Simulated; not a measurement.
A plane-wave DFT run (scalar-relativistic PAW potentials unless the input names others): input and command.

```yaml
crystal:
  lattice:
    - [0.0, 2.7853832156, 2.7853832156]
    - [2.7853832156, 0.0, 2.7853832156]
    - [2.7853832156, 2.7853832156, 0.0]
  atoms:
    - { symbol: In, position: [0.0, 0.0, 0.0] }
    - { symbol: P, position: [0.5, 0.5, 0.5] }
basis:
  ecutwfc: 420
kpoints:
  mp_grid: { grid: [14, 14, 14] }
hamiltonian:
  xc: pbe
  pseudopotentials: { kind: nc }
scf:
  occupations: { method: fermi_dirac, width: 0.15 }
  max_iter: 80
output:
  forces: true
  eigenvalues: true
  stress: true
magnetization:
  spin_polarized: true
  spin_orbit: true
```

```bash
dft run input.yaml --threads 1 --pin off --max-ram 3072MiB --backend cpu --events-out ev --progress --plain --runs-dir out
```

Question: Will this input run?

Answer: The program refuses it, because of spin-orbit coupling on scalar files and without noncollinear: true (magnetization: not typed → {"spin_polarized": true, "spin_orbit": true}; hamiltonian.pseudopotentials: not typed → {"kind": "nc"}). Without those keys it is accepted.

Abridged log:
```
Error: 2 input errors — fix all and re-run
  1. inconsistent input (magnetization.spin_orbit, magnetization.noncollinear): true requires noncollinear: true — spin–orbit coupling acts on 2-spinor wavefunctions; set both flags
  2. inconsistent input (magnetization.spin_orbit, hamiltonian.pseudopotentials.kind): true requires a fully-relativistic hamiltonian.pseudopotentials.kind (nc_fr or paw_fr), or kind: all_electron without datasets and paw, which then solves Dirac's equation on LAPW. paw_fr resolves this project's PAW files (source: dft) by j as it reads them
```